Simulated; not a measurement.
ZrS under strain

These are results of DFT PBEsol, scalar-relativistic, plane waves, PAW, not measurements. Run with 420 eV cutoff, 14×14×10 k-mesh, Gaussian smearing of 0.10 eV, no spin polarisation.

Reference structure (relaxed):

```yaml
crystal:
  lattice:
    - [2.58308, 2.58308, 0.00000]
    - [-2.58308, 2.58308, 0.00000]
    - [0.00000, 0.00000, 5.16615]
  atoms:
    - { symbol: Zr, position: [0.00000, 0.00000, 0.00000] }
    - { symbol: Zr, position: [0.50000, 0.50000, 0.50000] }
    - { symbol: S, position: [0.50000, 0.50000, 0.00000] }
    - { symbol: S, position: [0.00000, 0.00000, 0.50000] }
```

Deformation: c alone is stretched, the rest of the cell is held and the atoms relax, all within the symmetry that the strain leaves. Energies are extrapolated to zero smearing. On this cell's mesh the reference holds a stress of up to 0.43 GPa.

| strain (%) | ΔE (meV/atom) | a (Å) | b (Å) | c (Å) |
| --- | --- | --- | --- | --- |
| -3.0 | 18.3 | 3.653 | 3.653 | 5.011 |
| -2.0 | 7.2 | 3.653 | 3.653 | 5.063 |
| -1.0 | 1.4 | 3.653 | 3.653 | 5.114 |
| +0.0 | 0.0 | 3.653 | 3.653 | 5.166 |
| +1.0 | 2.2 | 3.653 | 3.653 | 5.218 |
| +2.0 | 7.4 | 3.653 | 3.653 | 5.269 |
| +3.0 | 15.2 | 3.653 | 3.653 | 5.321 |

**Question.** What stiffness (1/V) d²E/dε² at zero strain does a cubic fit over all points give?

**Answer.** A cubic fit gives (1/V) d²E/dε² = 348 GPa at zero strain (the elastic constant along c at held a and b).

Time and hardware: 7 of the runs behind this (PBEsol single point; inputs of 4 atoms) needed 18 to 25 s of wall time each (median 19 s), on one thread of Arm Neoverse V1 or Arm Neoverse V2. Launch command: `dft run input.yaml --threads 1 --pin off --max-ram 2560MiB --backend cpu --events-out ev --progress --plain --runs-dir out`. The hosts were shared, and the program was a development build.
